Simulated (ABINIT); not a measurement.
A calculation with ABINIT 10.8.3 (patched build) of Nb3B4 (ASE script, Cartesian positions):

Contents of run.py:

```python
import json, os
import numpy as np
from ase.units import GPa
from ase.calculators.abinit import Abinit, AbinitProfile
from ase.io import read

atoms = read('Nb3B4.xyz')

profile = AbinitProfile(command='mpirun --bind-to none -np 4 abinit', pp_paths=[os.path.abspath('pseudos')])
params = dict(
    pps='pawxml', xc='PBE',
    chksymtnons=0,
    tolsym=1e-06,
    ecut=435.3822,
    pawecutdg=870.7644,
    pawxcdev=0,
    pawovlp=30,
    kptopt=1,
    ngkpt=[12, 12, 12],
    nshiftk=1,
    shiftk=[0.0, 0.0, 0.0],
    ixc=11,
    nband=31,
    occopt=3,
    tsmear=0.05,
    nstep=100,
    tolvrs=1e-09,
    prtwf=0,
    prtden=0,
)

atoms.calc = Abinit(profile=profile, directory='run', **params)
energy = atoms.get_potential_energy()
forces = atoms.get_forces()
stress = atoms.get_stress()
print(f'energy {energy:.6f} eV')
print('forces (eV/A)')
print(np.round(forces, 5))
print('stress (GPa, Voigt, tension positive)', np.round(stress / GPa, 4))
json.dump(dict(energy=energy, forces=forces.tolist(), stress=stress.tolist(), cell=atoms.cell.tolist(), frac=atoms.get_scaled_positions(wrap=False).tolist()), open('results.json', 'w'))
```

Contents of Nb3B4.xyz:

```xyz
7
Lattice="-1.5685000000 1.6525000000 7.4100000000 1.5685000000 -1.6525000000 7.4100000000 1.5685000000 1.6525000000 -7.4100000000" Properties=species:S:1:pos:R:3 pbc="T T T"
Nb     1.5685000000      0.0000000000      0.0000000000
Nb     0.0000000000      0.0000000000     12.1524000000
Nb     0.0000000000      0.0000000000      2.6676000000
B      0.0000000000      0.0000000000      9.2476800000
B      0.0000000000      0.0000000000      5.5723200000
B      0.0000000000      1.6525000000      0.8299200000
B      1.5685000000      0.0000000000      6.5800800000
```

Potentials or basis: JTH PAW PBE v2.0.

Run with:

```console
$ python run.py
```

Write the same calculation in another form: native input, structure from a POSCAR.

As run:

The input run.abi:

```
# Pseudopotentials
pp_dirpath "./"
pseudos "Nb.GGA_PBE-JTH.xml, B.GGA_PBE-JTH.xml"

# Structure
structure "poscar:POSCAR"
natom 7
chkprim 0
chksymtnons 0
tolsym 1.0e-6

# Plane-wave basis
ecut 435.382180 eV
pawecutdg 32.0
pawxcdev 0
pawovlp 30

# k points
kptopt 1
ngkpt 12 12 12
nshiftk 1
shiftk 0.0 0.0 0.0

# Exchange and correlation
ixc 11

# Bands and occupations
nband 31
occopt 3
tsmear 0.05 eV

# SCF cycle
nstep 100
tolvrs 1.0e-9

# Output
iomode 3
prtwf 0
prtden 0
prteig 0
prtebands 0
```

File POSCAR:

```
Nb3B4
1.0
   -1.5685000000      1.6525000000      7.4100000000
    1.5685000000     -1.6525000000      7.4100000000
    1.5685000000      1.6525000000     -7.4100000000
Nb B
3 4
Direct
    0.0000000000      0.5000000000      0.5000000000  Nb
    0.8200000000      0.8200000000      0.0000000000  Nb
    0.1800000000      0.1800000000      0.0000000000  Nb
    0.6240000000      0.6240000000      0.0000000000  B
    0.3760000000      0.3760000000      0.0000000000  B
    0.5560000000      0.0560000000      0.5000000000  B
    0.4440000000      0.9440000000      0.5000000000  B
```

Potentials or basis: JTH PAW PBE v2.0.

Run with:

```bash
$ mpirun --bind-to none -np 4 abinit run.abi > log 2>&1
```

Both were run:

|  | ASE script, Cartesian positions | native input, structure from a POSCAR |
| --- | --- | --- |
| Pressure | -7.6 GPa | -7.6 GPa |
| Largest force | 2.686 eV/Å | 2.686 eV/Å |
| Band gap on the k mesh | none (metal or under the smearing width) | none (metal or under the smearing width) |

Keys that steer only the numerical path or the files written may differ.

Caveat: forces of over 1 eV/Å show positions far from the minimum, so gaps and moduli don't describe the material at rest; the atomic spheres overlap.

Time and hardware: two timed runs behind this (PBE single point; inputs of 7 atoms) took 6.8 min of wall time each, on 4 MPI ranks of Arm Neoverse V2. The hosts were shared, so the times are rough.
